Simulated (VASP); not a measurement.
Wanted: the native input for a VASP 6.6.1 run.

- Task: band structure
- Functional: SCAN
- Potentials or basis: VASP PAW PBE potentials, release 64 (O, Li_sv)
- Cutoff: 520 eV
- k mesh: 10 × 10 × 12
- Occupations: fermi-dirac, width 0.05 eV
- Spin: no spin polarisation
- Further INCAR settings: ALGO = Normal; EDIFF = 1e-07; NBANDS = 12

The structure of LiO lies in POSCAR:

```
LiO
1.0
    2.6716060000      0.0000000000      0.0000000000
    0.0000000000      2.6716060000      0.0000000000
    0.0000000000      0.0000000000      2.1318820000
O Li
1 1
Direct
    0.5000000000      0.5000000000      0.5000000000
    0.0000000000      0.0000000000      0.0000000000
```

The cell comes from a database or a generator and needn't be the stable form of this composition.

These files were run (other wordings do the same):

INCAR

```
ALGO     = Normal         # electronic algorithm
EDIFF    = 1E-7           # SCF threshold, eV
ENCUT    = 520            # plane-wave cutoff, eV
ISIF     = 2              # what is computed and relaxed
ISMEAR   = -1             # smearing method
LASPH    = T              # aspherical terms in the spheres
LCHARG   = F              # write CHGCAR
LMIXTAU  = T            
LREAL    = F              # projectors in reciprocal space
LWAVE    = F              # write WAVECAR
METAGGA  = SCAN           # meta-GGA
NBANDS   = 12             # bands
NELM     = 80             # most SCF steps
PREC     = Accurate       # precision mode
SIGMA    = 0.05           # smearing width, eV
```

KPOINTS

```
k-points
0
Gamma
  10 10 12
```

KPOINTS_OPT

```
path GXMGZRAZ,XR,MA
15
line-mode
reciprocal
 0.0000000000  0.0000000000  0.0000000000  G
 0.0000000000  0.5000000000  0.0000000000  X

 0.0000000000  0.5000000000  0.0000000000  X
 0.5000000000  0.5000000000  0.0000000000  M

 0.5000000000  0.5000000000  0.0000000000  M
 0.0000000000  0.0000000000  0.0000000000  G

 0.0000000000  0.0000000000  0.0000000000  G
 0.0000000000  0.0000000000  0.5000000000  Z

 0.0000000000  0.0000000000  0.5000000000  Z
 0.0000000000  0.5000000000  0.5000000000  R

 0.0000000000  0.5000000000  0.5000000000  R
 0.5000000000  0.5000000000  0.5000000000  A

 0.5000000000  0.5000000000  0.5000000000  A
 0.0000000000  0.0000000000  0.5000000000  Z

 0.0000000000  0.5000000000  0.0000000000  X
 0.0000000000  0.5000000000  0.5000000000  R

 0.5000000000  0.5000000000  0.0000000000  M
 0.5000000000  0.5000000000  0.5000000000  A
```

Potentials or basis: VASP PAW PBE potentials, release 64 (O, Li_sv).

The run is started by

```sh
$ cat potpaw_PBE.64/O/POTCAR potpaw_PBE.64/Li_sv/POTCAR > POTCAR
$ mpirun -np 1 vasp_std > vasp.out
```

Results of the run:

The band gap along the path is none (metal or under the smearing width).

Caveat: an odd number of electrons without spin polarisation forces a metal; a magnetic or distorted state may lie lower.

It took 57 s on 1 thread of Intel(R) Xeon(R) 6975P-C (Granite Rapids), with other jobs on the host, peak memory 0.15 GiB.
